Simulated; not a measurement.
## Does AlGaP2 in R3m form from AlP and GaP?

Plane-wave DFT with scalar-relativistic PAW potentials, cutoff 500 eV, Γ-centred meshes chosen by cell and gap, Gaussian smearing with energies taken to zero width. Every cell was relaxed (cell and atoms) in a run of its own, within the symmetry of its start. Functional: r2SCAN.

The ternary relaxed to R3m, 4 atoms in the computed cell, a = 3.865 Å, c = 18.942 Å; sites (symmetry × multiplicity) Al 3m × 3, Ga 3m × 3, P 3m × 3 + 3m × 3.

Total energies hold large constants for each element; a whole number of eV per atom of each element is taken off below, which cancels in a balanced reaction.

| compound | lowest structure computed | structures tried | V (Å³/atom) | gap on mesh (eV) | E (eV per formula unit, common shift removed) |
| --- | --- | --- | --- | --- | --- |
| AlGaP2 | R3m | 2 | 20.42 | 1.89 | -3.5399 |
| AlP | F-43m | 3 | 20.55 | 1.93 | -2.0662 |
| GaP | F-43m | 4 | 20.25 | 1.90 | -1.4829 |

Task: Balance the reaction and work out its energy at 0 K.

Result: The balance is AlP + GaP → AlGaP2. ΔE = 0.009 eV per formula unit, 2.3 meV/atom, and the volume changes by 0.1 %. This form of the ternary lies above these binaries, so at 0 K it is at best metastable, by at least this much: a few tens of meV per atom are within reach of entropy at synthesis temperatures (k_BT is 86 meV at 1000 K), though mixing entropy favours a disordered solid solution, not this ordered cell. Against the elements it is bound by 0.63 eV/atom, many times the size of this reaction energy: the binaries together are bound more strongly still, and stability is decided by the small difference. A lower form of a binary that wasn't tried would raise the value, and a lower form of the ternary would lower it.

Cost: 6 timed runs behind this took 3.8 to 70 s of wall time each (median 13 s), on 1 to 8 threads of various AMD EPYC and Intel Xeon processors (where recorded). Launch command of the longest: `dft run input.yaml --threads 2 --pin off --max-ram 5120MiB --backend cpu --events-out ev --progress --plain --runs-dir out`. Some hosts were shared with other jobs. The program was a development build.
